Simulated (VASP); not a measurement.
# MnB (Pnma) in VASP: reference runs, part 2 of 2

VASP 6.6.1.

**7. Equation of state, PBE, collinear spin, ferromagnetic start, 8.76 Å³/atom (volume scaled by 1.02)**

The input, INCAR:

```
PREC = Accurate
ENCUT = 520
EDIFF = 1E-7
ISMEAR = -1
SIGMA = 0.05
LREAL = F
LASPH = T
NELM = 100
ALGO = Normal
ISIF = 2
LWAVE = F
LCHARG = F
ISPIN = 2
MAGMOM = 4 4 4 4 0 0 0 0
LORBIT = 11
LMAXMIX = 4
GGA = PE
NBANDS = 46
```

The input, KPOINTS:

```
Automatic mesh
0
Gamma
  5 9 7
```

The input, POSCAR:

```
MnB
1.0
    5.6000253386      0.0000000000      0.0000000000
    0.0000000000      2.9965648130      0.0000000000
    0.0000000000      0.0000000000      4.1747089859
Mn B
4 4
Direct
    0.8241200000      0.7500000000      0.8791700000
    0.6758800000      0.2500000000      0.3791700000
    0.3241200000      0.7500000000      0.6208300000
    0.1758800000      0.2500000000      0.1208300000
    0.9659000000      0.7500000000      0.3872000000
    0.5341000000      0.2500000000      0.8872000000
    0.4659000000      0.7500000000      0.1128000000
    0.0341000000      0.2500000000      0.6128000000
```

Potentials or basis: VASP PAW PBE potentials, release 64 (Mn_pv, B).

Launch:

```
cat potpaw_PBE.64/Mn_pv/POTCAR potpaw_PBE.64/B/POTCAR > POTCAR
mpirun -np 1 vasp_std > vasp.out
```

OUTCAR:

```text
PREC = Accurate
   ENCUT = 520
   EDIFF = 1E-7
   ISMEAR = -1
   LREAL = F
   LASPH = T
   NELM = 100
   ISIF = 2
   ISPIN = 2
   LORBIT = 11
   GGA = PE

 Found     60 irreducible k-points:

 Following reciprocal coordinates:
            Coordinates               Weight
  0.000000  0.000000  0.000000      1.000000
  0.200000  0.000000  0.000000      2.000000
  0.400000  0.000000  0.000000      2.000000
  0.000000  0.111111  0.000000      2.000000
[... 673 lines left out ...]
      4.61509      2.24742      3.67028         0.015219      0.000000     -0.085991
      3.78495      0.74914      1.58292        -0.015219      0.000000     -0.085991
      1.81508      2.24742      2.59178         0.015219     -0.000000      0.085991
      0.98493      0.74914      0.50443        -0.015219      0.000000      0.085991
      5.40906      2.24742      1.61645         0.065436      0.000000     -0.044565
      2.99097      0.74914      3.70380        -0.065436      0.000000     -0.044565
      2.60905      2.24742      0.47091         0.065436      0.000000      0.044565
      0.19096      0.74914      2.55826        -0.065436      0.000000      0.044565
 -----------------------------------------------------------------------------------
    total drift:                                0.000000     -0.000000      0.000000

  FREE ENERGIE OF THE ION-ELECTRON SYSTEM (eV)
  ---------------------------------------------------
  free  energy   TOTEN  =       -66.7016839681 eV

  energy  without entropy=      -66.6750734278  energy(sigma->0) =      -66.68837870

 total charge

# of ion       s       p       d       tot
------------------------------------------
    1        0.319   6.380   5.181  11.881
    2        0.319   6.380   5.181  11.881
    3        0.319   6.380   5.181  11.881
    4        0.319   6.380   5.181  11.881
    5        0.681   1.212   0.000   1.894
    6        0.681   1.212   0.000   1.894
    7        0.681   1.212   0.000   1.894
    8        0.681   1.212   0.000   1.894
--------------------------------------------------
tot          4.002  30.371  20.725  55.099

 magnetization (x)

# of ion       s       p       d       tot
------------------------------------------
    1        0.005   0.004   2.045   2.055
    2        0.005   0.004   2.045   2.055
    3        0.005   0.004   2.045   2.055
    4        0.005   0.004   2.045   2.055
    5       -0.021  -0.077   0.000  -0.098
    6       -0.021  -0.077   0.000  -0.098
    7       -0.021  -0.077   0.000  -0.098
    8       -0.021  -0.077   0.000  -0.098
--------------------------------------------------
tot         -0.064  -0.291   8.182   7.827
```

OSZICAR:

```text
N       E                     dE             d eps       ncg     rms          rms(c)
DAV:   1     0.777483984074E+03    0.77748E+03   -0.34580E+04 11120   0.179E+03
DAV:   2    -0.152874366115E+02   -0.79277E+03   -0.74972E+03 11046   0.524E+02
DAV:   3    -0.771073305023E+02   -0.61820E+02   -0.59635E+02 11818   0.155E+02
DAV:   4    -0.789653056945E+02   -0.18580E+01   -0.18418E+01 13032   0.259E+01
DAV:   5    -0.789970992045E+02   -0.31794E-01   -0.31770E-01 12412   0.354E+00    0.457E+01
DAV:   6    -0.723014933351E+02    0.66956E+01   -0.12376E+02 12602   0.895E+01    0.297E+01
DAV:   7    -0.667094426579E+02    0.55921E+01   -0.40036E+01 11852   0.539E+01    0.942E+00
DAV:   8    -0.667552334298E+02   -0.45791E-01   -0.22571E+00 12258   0.724E+00    0.357E+00
DAV:   9    -0.667028945666E+02    0.52339E-01   -0.22784E-01 13080   0.351E+00    0.143E+00
DAV:  10    -0.667013881120E+02    0.15065E-02   -0.33842E-02 11990   0.128E+00    0.598E-01
DAV:  11    -0.667015298466E+02   -0.14173E-03   -0.46952E-03 12644   0.444E-01    0.165E-01
DAV:  12    -0.667016893446E+02   -0.15950E-03   -0.57600E-04 12468   0.173E-01    0.556E-02
DAV:  13    -0.667016894499E+02   -0.10526E-06   -0.35611E-05 12370   0.360E-02    0.231E-02
DAV:  14    -0.667016856415E+02    0.38084E-05   -0.43298E-06 12412   0.135E-02    0.723E-03
DAV:  15    -0.667016844885E+02    0.11530E-05   -0.60401E-07 11638   0.604E-03    0.236E-03
DAV:  16    -0.667016840635E+02    0.42496E-06   -0.54288E-08  6654   0.215E-03    0.830E-04
DAV:  17    -0.667016839681E+02    0.95415E-07   -0.12461E-08  6252   0.732E-04
   1 F= -.66701684E+02 E0= -.66688379E+02  d E =-.266105E-01  mag=     7.8105
```

stdout:

```text
POSCAR found type information on POSCAR MnB
 POSCAR found :  2 types and       8 ions
 scaLAPACK will be used
 LDA part: xc-table for (Slater+PW92), standard interpolation
 POSCAR, INCAR and KPOINTS ok, starting setup
 FFT: planning ... GRIDC
 FFT: planning ... GRID_SOFT
 FFT: planning ... GRID
 WAVECAR not read
 entering main loop
```

It took 5.2 min on 1 thread of Intel Xeon Platinum 8259CL at 2.50GHz (Skylake/Cascade Lake), shared host; peak memory 0.38 GiB.

What came out:

```yaml
Free_energy: -66.7017 eV
Pressure: -11.2 GPa
Largest_force: 0.087 eV/Å
Band_gap_on_the_k_mesh: none (metal or under the smearing width)
Net_moment: 7.81 μB per cell
Site_moments: Mn +2.06; B -0.10 μB
Valence_electrons_inside_the_program's_atomic_spheres: Mn 11.88; B 1.89
```

**8. Equation of state, PBE, collinear spin, ferromagnetic start, 8.93 Å³/atom (volume scaled by 1.04)**

The input, INCAR:

```
SYSTEM = MnB
ALGO     = Normal         ! electronic algorithm
EDIFF    = 1E-7           ! SCF threshold, eV
ENCUT    = 520            ! plane-wave cutoff, eV
GGA      = PE             ! functional
ISIF     = 2              ! what is computed and relaxed
ISMEAR   = -1             ! smearing method
ISPIN    = 2              ! spin polarisation
LASPH    = .TRUE.         ! aspherical terms in the spheres
LCHARG   = .FALSE.        ! write CHGCAR
LMAXMIX  = 4              ! l up to which the mixer works
LORBIT   = 11             ! projections on sites
LREAL    = .FALSE.        ! projectors in reciprocal space
LWAVE    = .FALSE.        ! write WAVECAR
MAGMOM   = 4 4 4 4 0 0 0 0 ! initial moments
NBANDS   = 46             ! bands
NELM     = 120            ! most SCF steps
PREC     = Accurate       ! precision mode
SIGMA    = 0.05           ! smearing width, eV
```

The input, KPOINTS:

```
k-points
0
G
  5 9 7
  0 0 0
```

Changes to POSCAR since step 7:

```diff
@@ -2,5 +2,5 @@
 1.0
-    5.6000253386      0.0000000000      0.0000000000
-    0.0000000000      2.9965648130      0.0000000000
-    0.0000000000      0.0000000000      4.1747089859
+    5.6363901585      0.0000000000      0.0000000000
+    0.0000000000      3.0160235713      0.0000000000
+    0.0000000000      0.0000000000      4.2018182454
 Mn B
```

Launch:

```
cat potpaw_PBE.64/Mn_pv/POTCAR potpaw_PBE.64/B/POTCAR > POTCAR
mpirun -np 1 vasp_std > vasp.out
```

It took 5.5 min on 1 thread of Intel Xeon Platinum 8259CL at 2.50GHz (Skylake/Cascade Lake), shared host; peak memory 0.38 GiB.

Results (log left out):

```yaml
Free_energy: -66.5886 eV
Pressure: -15.3 GPa
Largest_force: 0.098 eV/Å
Band_gap_on_the_k_mesh: none (metal or under the smearing width)
Net_moment: 7.91 μB per cell
Site_moments: Mn +2.09; B -0.10 μB
Valence_electrons_inside_the_program's_atomic_spheres: Mn 11.85; B 1.87
```

**9. Equation of state, PBE, collinear spin, ferromagnetic start, 9.10 Å³/atom (volume scaled by 1.06)**

The input, INCAR:

```
PREC     = Accurate       # precision mode
ENCUT    = 520            # plane-wave cutoff, eV
EDIFF    = 1E-7           # SCF threshold, eV
ISMEAR   = -1             # smearing method
SIGMA    = 0.05           # smearing width, eV
LREAL    = F              # projectors in reciprocal space
LASPH    = T              # aspherical terms in the spheres
NELM     = 120            # most SCF steps
ALGO     = Normal         # electronic algorithm
ISIF     = 2              # what is computed and relaxed
LWAVE    = F              # write WAVECAR
LCHARG   = F              # write CHGCAR
ISPIN    = 2              # spin polarisation
MAGMOM   = 4 4 4 4 0 0 0 0 # initial moments
LORBIT   = 11             # projections on sites
LMAXMIX  = 4              # l up to which the mixer works
GGA      = PE             # functional
NBANDS   = 46             # bands
```

The input, KPOINTS:

```
Automatic mesh
0
Gamma
  5 9 7
```

Changes to POSCAR since step 8:

```diff
@@ -2,5 +2,5 @@
 1.0
-    5.6363901585      0.0000000000      0.0000000000
-    0.0000000000      3.0160235713      0.0000000000
-    0.0000000000      0.0000000000      4.2018182454
+    5.6722917007      0.0000000000      0.0000000000
+    0.0000000000      3.0352344304      0.0000000000
+    0.0000000000      0.0000000000      4.2285821405
 Mn B
```

Potentials or basis: VASP PAW PBE potentials, release 64 (Mn_pv, B).

Launch:

```
cat potpaw_PBE.64/Mn_pv/POTCAR potpaw_PBE.64/B/POTCAR > POTCAR
mpirun -np 1 vasp_std > vasp.out
```

Run time: 5.3 min. Hardware: 1 thread of Intel Xeon Platinum 8259CL at 2.50GHz (Skylake/Cascade Lake), shared host; peak memory 0.39 GiB.

Results (log left out):

| Item | Value |
| --- | --- |
| Free energy | -66.4422 eV |
| Pressure | -19.0 GPa |
| Largest force | 0.108 eV/Å |
| Band gap on the k mesh | none (metal or under the smearing width) |
| Net moment | 8.01 μB per cell |
| Site moments | Mn +2.12; B -0.11 μB |
| Valence electrons inside the program's atomic spheres | Mn 11.81; B 1.85 |

**10. Equation of state, PBE, collinear spin, ferromagnetic start**

Potentials or basis: VASP PAW PBE potentials, release 64 (Mn_pv, B).

No new run: the results of the series are fitted here.

What came out:

```yaml
Equilibrium_volume: 8.36 Å³/atom
Bulk_modulus_at_fixed_shape_and_positions: 260 GPa
Pressure_derivative_of_the_bulk_modulus: 3.6
```

Energy against volume, from the lowest point:
```tsv
volume (Å³/atom)	energy (meV/atom)
8.070	8.28
8.242	1.09
8.413	0.00
8.585	4.45
8.757	13.96
8.929	28.09
9.100	46.39
```

Caveat: the cell was scaled at fixed shape and fractional positions, which overstates the stiffness of a crystal with free parameters, most of all of layers and chains.

**11. Summary**

```csv
task,cell,gap on the mesh (eV),pressure (GPa),moment (μB),largest force (eV/Å)
single point,as given,none,-6.7,7.69,0.10
single point,"atoms moved at random, drawn with an rms of 0.05 Å",none,-6.3,7.59,0.83
equation of state,as given,-,-,-,-
```

Alike in all rows: level PBE; potentials or basis VASP PAW PBE potentials, release 64 (Mn_pv, B); spin collinear, ferromagnetic start; k mesh 5 × 9 × 7; cutoff (eV) 520; smearing fermi-dirac 0.05 eV.

Caveats: the cell was scaled at fixed shape and fractional positions, which overstates the stiffness of a crystal with free parameters, most of all of layers and chains (some runs).

Total energies depend on the potentials used, so only differences within one code and one set of settings carry meaning.
